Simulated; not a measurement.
# MoS2 (R3m): relaxation of cell and atoms with PBEsol

Aim: the relaxation of cell and atoms of MoS2 with PBEsol.

Everything below comes from runs of the program. Logs are shortened: lines on timing, memory, paths and dates and some standing lists are left out, and cuts for length are marked.

### Step 1. The structure

It takes space group R3m (No. 160, trigonal). Conventional cell: a = 3.160 Å, b = 3.160 Å, c = 18.450 Å, α = 90.00°, β = 90.00°, γ = 120.00°. Mo (site symmetry 3m) has 6 S at 2.39 Å as nearest neighbours. Around S (site symmetry 3m) lie 3 Mo at 2.39 Å. Around S (site symmetry 3m) lie 3 Mo at 2.39 Å.

Measurements of this composition are mostly on another form, of space group No. 194.

### Step 2. Relaxation of cell and atoms, PBEsol, target pressure 30 GPa, at which the enthalpy is minimised

File input.yaml:

```yaml
crystal:
  lattice:
    - [1.58, 0.9122134253, 6.15]
    - [-1.58, 0.9122134253, 6.15]
    - [0.0, -1.8244268506, 6.15]
  atoms:
    - { symbol: Mo, position: [0.0, 0.0, 0.0] }
    - { symbol: S, position: [0.417, 0.417, 0.417] }
    - { symbol: S, position: [0.25, 0.25, 0.25] }
hamiltonian:
  xc: pbesol
  pseudopotentials: { kind: paw }
kpoints:
  mp_grid: { grid: [10, 10, 10] }
scf:
  occupations: { method: fermi_dirac, width: 0.05 }
output:
  forces: true
  stress: true
  eigenvalues: true
  write_density: true
  write_potential: true
  elf: true
  volumetric_format: npy
relax:
  f_tol: 0.01
  max_steps: 40
  cell: { stress_tol: 0.05, p_target: 30.0 }
```

Potentials or basis: built-in PAW.

Started as:

```bash
$ dft run input.yaml --threads 2 --pin off --max-ram 5632MiB --backend cpu --events-out ev --progress --plain --runs-dir out
```

Log:

```text
Warning: RAYON_NUM_THREADS=2 ignored (pool sized by the plan → 2); use --threads N
basis.fft_grid_basis auto: the FFT boxes are laid along the combinations [[1, -1, 0], [0, 1, 0], [0, -1, 1]] of the cell's own vectors, 3.160, 6.415 and 3.160 Å long. The dense box has 24×45×24 points. Along the cell's own vectors, as sized, it would have 45×45×45, 3.52 times as many. Of the 6 symmetry operations that the crystal satisfies within crystal.symmetry.tolerance (time reversal apart; of a slab, those that keep its plane) the dense box along the cell's own vectors carries 6, and the one as laid loses 4 of those. basis.fft_grid_basis: typed keeps the cell's own vectors: state it where this run's energies or levels are differenced outside the engine with another run's, or held beside a run that keeps those vectors. Those combinations have planes normal to reciprocal vector 3, as the cell's own vectors have. Each planar average written beside output.write_density, output.write_potential has a row for each plane of the box: 24. The volumetric files lie along those combinations, not along the cell's own vectors: a cube or XSF file states them, and fields.json those of NumPy files.
Engine: dft, aarch64-unknown-linux-gnu
Pseudopotentials: kind: paw
Pseudopotential: Mo, paw, valence charge 14, recommended cutoff 420 eV (normal), Mo.paw
Pseudopotential: S, paw, valence charge 6, recommended cutoff 420 eV (normal), S.paw
Functional definition: PBEsol
  exchange = pbesol_x
  correlation = pbesol_c
Crystal: 3 atoms, lattice volume = 53.184 Å³
Basis set: ecut = 420 eV, 1011 PW (Γ), FFT grids on a1−a2, a2, −a2+a3, exchange–correlation on 48×90×48 points (8 copies of the dense FFT grid, shifted against one another)
Bands: 17, of which v1, the nominal top of the filled ones, is band 13 counted from 1 (12 counted from 0)
Symmetry: 6 space group operations
Space group: R3m (ITA 160), of the structure as read, at distance tolerance 3.8e-5 Å
k-points: 116 of 1000 (time reversal used)
Non-local potential: Mo, projectors of the file, l = 0: 3, l = 1: 2, l = 2: 2, l = 3: 1
Non-local potential: S, projectors of the file, l = 0: 2, l = 1: 2, l = 2: 2
PAW form: soft (Blöchl's): semilocal exchange-correlation on the pseudo side does not see the compensation charge
PAW frozen core: Mo, regenerated for the run's functional, and the local potential with it (the file was generated under x = pbe(κ = 0.804, μ = 0.2195149727645171), c = pbe(β = 0.06672455060314922))
PAW frozen core: S, regenerated for the run's functional, and the local potential with it (the file was generated under x = pbe(κ = 0.804, μ = 0.2195149727645171), c = pbe(β = 0.06672455060314922))
PAW one-centre angular grid: Mo, 590 points (default); XC on 64 Gauss nodes
PAW one-centre angular grid: S, 110 points (default); XC on 64 Gauss nodes
Initial density: superposition of atomic densities (neutral atoms: chi_scale 0, normalization atom), corrected by the library's trained network
Initial wavefunctions: pseudopotential atomic-orbital guess
Functional: x = pbesol(κ = 0.804, μ = 0.12345679012345678), c = pbesol(β = 0.046)
SCF iter   1: F=—  HF=-6670.159580 eV  |F-HF|=—  |Δ(HF+E_count)|=         —  Δρ=6.68e-3  dr2=1.62e-2  ethr=1.77e-3  ⟨swp⟩=5.9  Hψ=10932  notcnv=0
preconditioner: auto → none  [insulator: Δε(μ)=0.905 eV  Ē_g=8.227 eV  σ=0.050 eV  W_gap=1.00  n_scr=16 (ndim 8)  ℏωp=21.6 eV  f_vac=0.016  D(μ)=0.00/eV (n_scr^D=0)  ε∞_Penn≈7.9]
SCF iter   2: F=—  HF=-6670.164843 eV  |F-HF|=—  |Δ(HF+E_count)|=   5.26e-3  Δρ=5.27e-3  dr2=3.18e-2  ethr=6.24e-5  ⟨swp⟩=2.1  Hψ=4190  notcnv=0
SCF iter   3: F=—  HF=-6670.162706 eV  |F-HF|=—  |Δ(HF+E_count)|=   2.14e-3  Δρ=3.46e-3  dr2=1.26e-2  ethr=6.24e-5  ⟨swp⟩=2.0  Hψ=3230  notcnv=0
SCF iter   4: F=—  HF=-6670.161867 eV  |F-HF|=—  |Δ(HF+E_count)|=   8.38e-4  Δρ=1.57e-3  dr2=1.82e-3  ethr=4.86e-5  ⟨swp⟩=1.0  Hψ=1972  notcnv=0
SCF iter   5: F=—  HF=-6670.161865 eV  |F-HF|=—  |Δ(HF+E_count)|=   2.31e-6  Δρ=4.24e-4  dr2=1.51e-4  ethr=7.01e-6  ⟨swp⟩=1.6  Hψ=2099  notcnv=0
SCF iter   6: F=—  HF=-6670.161868 eV  |F-HF|=—  |Δ(HF+E_count)|=   2.45e-6  Δρ=1.03e-4  dr2=6.49e-6  ethr=5.81e-7  ⟨swp⟩=2.0  Hψ=2624  notcnv=0
SCF iter   7: F=—  HF=-6670.161865 eV  |F-HF|=—  |Δ(HF+E_count)|=   2.22e-6  Δρ=3.02e-5  dr2=2.33e-7  ethr=2.50e-8  ⟨swp⟩=2.1  Hψ=2843  notcnv=0
SCF iter   8: F=-6670.161866 eV  HF=-6670.161866 eV  |F-HF|=6.49e-9  |Δ(HF+E_count)|=   2.15e-7  Δρ=4.58e-6  dr2=7.10e-9  ethr=3.85e-10  ⟨swp⟩=10.0  Hψ=14780  notcnv=0
SCF 1 converged in 8 iterations: F = -6670.161866 eV  dr2 = 7.10e-9
relax step   1: F+E_penalty+E_count = -6670.16186554 eV  Δ(F+E_penalty+E_count) = +0.000e0 eV  max|allowed force component| = 2.595e-1 eV/Å  Δτ_max = 0.0000 Å  P = +0.342 GPa  Ω = 53.184 Å³  (8 SCF iters, dr2 threshold 1.00e-7 eV, accepted)
Crystal: 3 atoms, lattice volume = 46.022 Å³
Basis set: ecut = 420 eV, 883 PW (Γ), FFT grids on a1−a2, a2, −a2+a3, exchange–correlation on 48×90×48 points (8 copies of the dense FFT grid, shifted against one another)
Initial density: handed on by an earlier stage of this run
Initial wavefunctions: those handed on with the density
iter 1 solved again at ethr=8.63e-4 eV; its pass at ethr=3.10e-3 eV (dr2=2.24e-1 eV) is discarded
SCF iter   1: F=—  HF=-6669.942610 eV  |F-HF|=—  |Δ(HF+E_count)|=         —  Δρ=1.26e-2  dr2=2.25e-1  ethr=8.63e-4  ⟨swp⟩=1.0  Hψ=13367  notcnv=0
preconditioner: auto → none  [insulator: Δε(μ)=0.586 eV  Ē_g=8.814 eV  σ=0.050 eV  W_gap=0.99  n_scr=10 (ndim 8)  ℏωp=23.2 eV  f_vac=0.000  D(μ)=0.00/eV (n_scr^D=0)  ε∞_Penn≈7.9]
SCF iter   2: F=—  HF=-6669.898285 eV  |F-HF|=—  |Δ(HF+E_count)|=   4.43e-2  Δρ=4.84e-3  dr2=1.29e-2  ethr=8.63e-4  ⟨swp⟩=2.7  Hψ=3399  notcnv=0
SCF iter   3: F=—  HF=-6669.895143 eV  |F-HF|=—  |Δ(HF+E_count)|=   3.14e-3  Δρ=2.32e-3  dr2=1.06e-3  ethr=4.95e-5  ⟨swp⟩=2.0  Hψ=3165  notcnv=0
SCF iter   4: F=—  HF=-6669.895141 eV  |F-HF|=—  |Δ(HF+E_count)|=   2.17e-6  Δρ=4.13e-4  dr2=5.65e-5  ethr=4.09e-6  ⟨swp⟩=2.0  Hψ=3384  notcnv=0
SCF iter   5: F=—  HF=-6669.895153 eV  |F-HF|=—  |Δ(HF+E_count)|=   1.29e-5  Δρ=5.40e-5  dr2=1.68e-6  ethr=2.17e-7  ⟨swp⟩=1.3  Hψ=2094  notcnv=0
SCF iter   6: F=-6669.895153 eV  HF=-6669.895153 eV  |F-HF|=5.05e-8  |Δ(HF+E_count)|=   2.23e-7  Δρ=9.37e-6  dr2=6.62e-8  ethr=1.15e-9  ⟨swp⟩=10.6  Hψ=15356  notcnv=0
SCF 2 converged in 6 iterations: F = -6669.895153 eV  dr2 = 6.62e-8
[... 71 lines left out ...]
iter 4 did not close the SCF: its close was put off for the readings that it lacked (scf_convergence_deferred on its scf_iter line)
SCF iter   4: F=-6669.371829 eV  HF=-6669.371829 eV  |F-HF|=1.46e-11  |Δ(HF+E_count)|=  1.56e-10  Δρ=2.38e-7  dr2=2.69e-11  ethr=2.72e-12  ⟨swp⟩=2.4  Hψ=3060  notcnv=0
iter 5 did not close the SCF: its close was put off for the readings that it lacked (scf_convergence_deferred on its scf_iter line)
SCF iter   5: F=-6669.371829 eV  HF=-6669.371829 eV  |F-HF|=0.00e0  |Δ(HF+E_count)|=  3.64e-12  Δρ=4.12e-8  dr2=1.66e-12  ethr=1.00e-12  ⟨swp⟩=1.0  Hψ=1972  notcnv=0
iter 6 did not close the SCF: its close was put off for the readings that it lacked (scf_convergence_deferred on its scf_iter line)
SCF iter   6: F=-6669.371829 eV  HF=-6669.371829 eV  |F-HF|=1.82e-12  |Δ(HF+E_count)|=  1.82e-12  Δρ=1.31e-8  dr2=1.52e-13  ethr=1.00e-12  ⟨swp⟩=1.0  Hψ=1972  notcnv=0
SCF iter   7: F=-6669.371829 eV  HF=-6669.371829 eV  |F-HF|=3.64e-12  |Δ(HF+E_count)|=  1.82e-12  Δρ=2.86e-9  dr2=3.01e-15  ethr=1.00e-12  ⟨swp⟩=3.2  Hψ=6961  notcnv=0
SCF 8 converged in 7 iterations: F = -6669.371829 eV  dr2 = 3.01e-15
relax step   8: F+E_penalty+E_count = -6669.37182855 eV  Δ(F+E_penalty+E_count) = +3.025e-4 eV  max|allowed force component| = 4.899e-5 eV/Å  Δτ_max = 0.0002 Å  P = +30.000 GPa  Ω = 40.509 Å³  energy of the carried Pulay correction = +1.165e-3 eV  (7 SCF iters, accepted)
Basis set: ecut = 420 eV, 785 PW (Γ), FFT grids on a1−a2, a2, −a2+a3, exchange–correlation on 40×80×40 points (8 copies of the dense FFT grid, shifted against one another)
Initial wavefunctions: pseudopotential atomic-orbital guess (no wavefunctions were taken with the density)
iter 1 solved again at ethr=1.01e-7 eV; its pass at ethr=3.10e-3 eV (dr2=2.62e-5 eV) is discarded
SCF iter   1: F=—  HF=-6669.370698 eV  |F-HF|=—  |Δ(HF+E_count)|=         —  Δρ=2.73e-4  dr2=3.48e-6  ethr=1.01e-7  ⟨swp⟩=3.0  Hψ=16239  notcnv=0
preconditioner: auto → Kerker (q_TF=auto, 2.534 Å⁻¹)  [metal: Δε(μ)=0.066 eV  Ē_g=9.197 eV  σ=0.050 eV  W_gap=0.30  n_scr=10 (ndim 8)  ℏωp=24.8 eV  f_vac=0.000  D(μ)=0.14/eV (n_scr^D=0)]
SCF iter   2: F=—  HF=-6669.370713 eV  |F-HF|=—  |Δ(HF+E_count)|=   1.51e-5  Δρ=1.43e-4  dr2=9.24e-7  ethr=1.34e-8  ⟨swp⟩=1.0  Hψ=1972  notcnv=0
SCF iter   3: F=—  HF=-6669.370713 eV  |F-HF|=—  |Δ(HF+E_count)|=   1.23e-7  Δρ=4.42e-6  dr2=2.41e-9  ethr=3.55e-9  ⟨swp⟩=2.9  Hψ=3424  notcnv=0
SCF iter   4: F=—  HF=-6669.370713 eV  |F-HF|=—  |Δ(HF+E_count)|=   1.03e-9  Δρ=1.02e-6  dr2=3.72e-10  ethr=9.27e-12  ⟨swp⟩=1.7  Hψ=2334  notcnv=0
iter 5 did not close the SCF: its close was put off for the readings that it lacked (scf_convergence_deferred on its scf_iter line)
SCF iter   5: F=-6669.370713 eV  HF=-6669.370713 eV  |F-HF|=1.09e-11  |Δ(HF+E_count)|=  4.18e-11  Δρ=1.26e-7  dr2=1.16e-11  ethr=1.43e-12  ⟨swp⟩=1.7  Hψ=2401  notcnv=0
SCF iter   6: F=-6669.370713 eV  HF=-6669.370713 eV  |F-HF|=9.09e-13  |Δ(HF+E_count)|=    0.00e0  Δρ=1.76e-8  dr2=1.13e-13  ethr=1.00e-12  ⟨swp⟩=4.1  Hψ=8305  notcnv=0
SCF 9 converged in 6 iterations: F = -6669.370713 eV  dr2 = 1.13e-13
relax step   9: F+E_penalty+E_count = -6669.37071324 eV  Δ(F+E_penalty+E_count) = +1.115e-3 eV  max|allowed force component| = 3.187e-4 eV/Å  Δτ_max = 0.0000 Å  P = +30.001 GPa  Ω = 40.509 Å³  stress off target by 2.10e-3 GPa  SCF on the basis re-selected at this cell (its energy is not comparable with the rows above)  (6 SCF iters)
basis re-selected at this cell: Δ(F+E_penalty+E_count) = +1.115e-3 eV, ΔP = +0.000 GPa vs the last step (what re-selecting the basis moved, of the pressure what is left beyond the Pulay correction that the steps carried, after the strain that the cell walked since its last selection, with what the two solves' SCF thresholds leave and, on support functions, any second-order correction that the steps lacked; it is no measure of the basis error at this ecutwfc). The dense FFT grid was sized anew with the basis: this SCF ran on 20×40×20 points, the steps before it on 24×45×24, so part of this shift can come from that change (see relax.cell in the input reference). This SCF's stress stands 2.10e-3 GPa from its target on what of the cell is left free (relax.cell.stress_tol is 5.00e-2 GPa) and its largest allowed force component is 3.19e-4 eV/Å (relax.f_tol is 1.00e-2 eV/Å): within both
SCF converged after 6 iterations
Free energy (F): -6669.370713 eV
Harris-Foulkes:  -6669.370713 eV  (|F-HF|=9.09e-13)
Internal energy: -6669.369522 eV  (E = F + TS)
E sigma→0 (E₀):  -6669.370118 eV
Entropy (-TS):   -0.001191 eV (-0.397 meV/atom)
Fermi energy:    16.723700 eV
--- Per-component energies (eV) ---
  E_band       = -31.354076
  E_kinetic    = 670.575699
  E_local      = -1351.069431  (includes V_loc(G=0)·N_el)
  E_nonlocal   = 202.797881
  E_hartree    = 507.123471
  E_xc         = -381.353000
  E_vxc        = -412.101874  (∫ρ·V_xc dr)
  E_paw        = -4312.765167  (= ΣΔE_a)
  E_vpaw       = -155.803316  (= ΣTr[D̂ρ^β])
  E_aug_tail   = 0.000035  (compensation charges beyond the density's cutoff)
  E_ewald      = -2005.012207
  E_core_change = 0.333198  (= ΣΔE_core)
  E_smearing   = -0.001191  (= −TS)
  E_closure    = 0.000000  (closes the sum)
  Σ components = -6669.370713   (vs F -6669.370713, Δ=0.00e0)
--- Forces (eV/Å), atoms counted from 1 ---
  atom   1  Mo    -0.00000000     0.00000000     0.00004152
  atom   2  S      0.00000000     0.00000000     0.00027715
  atom   3  S      0.00000000    -0.00000000    -0.00031866
  max |Σ_I F_I| component: 1.66e-8 eV/Å
--- Stress (GPa, compression-positive) ---
       30.001817       0.000000       0.000000
        0.000000      30.001817      -0.000000
        0.000000      -0.000000      29.997901
  P = ⅓ Tr σ = 30.0005 GPa (300.005 kbar)
--- Band table (eV; the first three rows and the last of 116) ---
  k-point 0: bands = ["-45.1790", "-19.5463", "-19.0297", "-19.0297", "-0.7960", "2.7257", "7.3621", "12.7147", "12.7147", "13.8391", "13.8391", "14.0923", "16.6669", "18.0254", "18.0254", "19.1459", "19.1459"]
  k-point 1: bands = ["-45.1706", "-19.5313", "-19.1027", "-19.0458", "-0.5937", "2.7486", "7.5985", "12.3060", "12.9235", "13.3214", "13.5101", "14.1630", "16.0926", "18.2473", "18.2843", "18.6460", "19.0414"]
  k-point 2: bands = ["-45.1483", "-19.4918", "-19.2901", "-19.0876", "-0.0168", "2.8217", "8.1467", "11.3587", "12.2729", "12.7984", "13.5307", "14.2006", "14.9651", "17.5722", "18.3963", "18.9976", "19.2253"]
  k-point 115: bands = ["-45.1790", "-19.5486", "-19.0297", "-19.0297", "0.2033", "0.8981", "10.2924", "11.0866", "12.6026", "12.6026", "14.0689", "14.0689", "17.0440", "18.0978", "18.0978", "18.8093", "18.8093"]
--- Relaxed structure (8 steps of the walk, 8 accepted, 1 SCFs on fresh bases) ---
  F+E_penalty+E_count = -6669.37071324 eV   max|allowed force component| = 3.187e-4 eV/Å   (the final SCF, on the basis selected at the relaxed cell)
  cell:  # Å, volume = 40.5090 Å³
    - [1.4915994078496446, 0.8611753196450782, 5.256015559742775]
    - [-1.4915994078496446, 0.8611753196450782, 5.256015559742775]
    - [1.858613386983326e-33, -1.7223506392901564, 5.256015559742775]
  atoms:
    - { symbol: Mo, position: [-0.00018327445562039477, -0.00018327445562039477, -0.00018327445562039475] }
    - { symbol: S, position: [0.43283631056020316, 0.43283631056020316, 0.43283631056020316] }
    - { symbol: S, position: [0.2343469638954174, 0.2343469638954174, 0.2343469638954174] }
```

Run time: 47 s. Hardware: 2 threads of Arm Neoverse V2, shared host; peak memory 0.43 GiB.

What came out:

| Property | Result |
| --- | --- |
| Free energy | -6669.3707 eV |
| Relaxed volume | 13.50 Å³/atom |
| Relaxed cell | a = 5.531 Å, b = 5.531 Å, c = 5.531 Å, α = 31.29°, β = 31.29°, γ = 31.29° |
| Space group after relaxing (to 0.05 Å) | R3m (No. 160) |
| Energy change on relaxing (the enthalpy is what falls) | +263.7 meV/atom |
| Ionic steps | 9 |
| Pressure after relaxing | 30.0 GPa |
| Band gap on the k mesh | none (metal or under the smearing width) |

The path:
| step | energy change (eV) | largest force (eV/Å) | volume (Å³) |
| --- | --- | --- | --- |
| 1 | 0.0000 | 0.2595 | 53.18 |
| 2 | 0.2667 | 0.7969 | 46.02 |
| 3 | 0.5745 | 0.6953 | 42.40 |
| 4 | 0.8297 | 0.2247 | 40.32 |
| 5 | 0.8072 | 0.0482 | 40.42 |
| 6 | 0.7912 | 0.0071 | 40.50 |
| 7 | 0.7897 | 0.0052 | 40.51 |
| 8 | 0.7900 | 0.0000 | 40.51 |
| 9 | 0.7912 | 0.0003 | 40.51 |

Final structure:
```cif
data_structure
_symmetry_space_group_name_H-M 'P 1'
_symmetry_Int_Tables_number 1
_cell_length_a 5.5310
_cell_length_b 5.5310
_cell_length_c 5.5310
_cell_angle_alpha 31.290
_cell_angle_beta 31.290
_cell_angle_gamma 31.290
_cell_volume 40.51
loop_
_atom_site_label
_atom_site_type_symbol
_atom_site_fract_x
_atom_site_fract_y
_atom_site_fract_z
_atom_site_occupancy
Mo1 Mo 0.99982 0.99982 0.99982 1
S1 S 0.43284 0.43284 0.43284 1
S2 S 0.23435 0.23435 0.23435 1
```

Caveat: the volume moved by over 15 %; the plane-wave basis is chosen anew once the cell has moved, so the energies of steps on either side of that aren't comparable; the PAW data sets come from PBE, with cores solved anew for the run's functional, which leaves a small shift of forces and pressure.
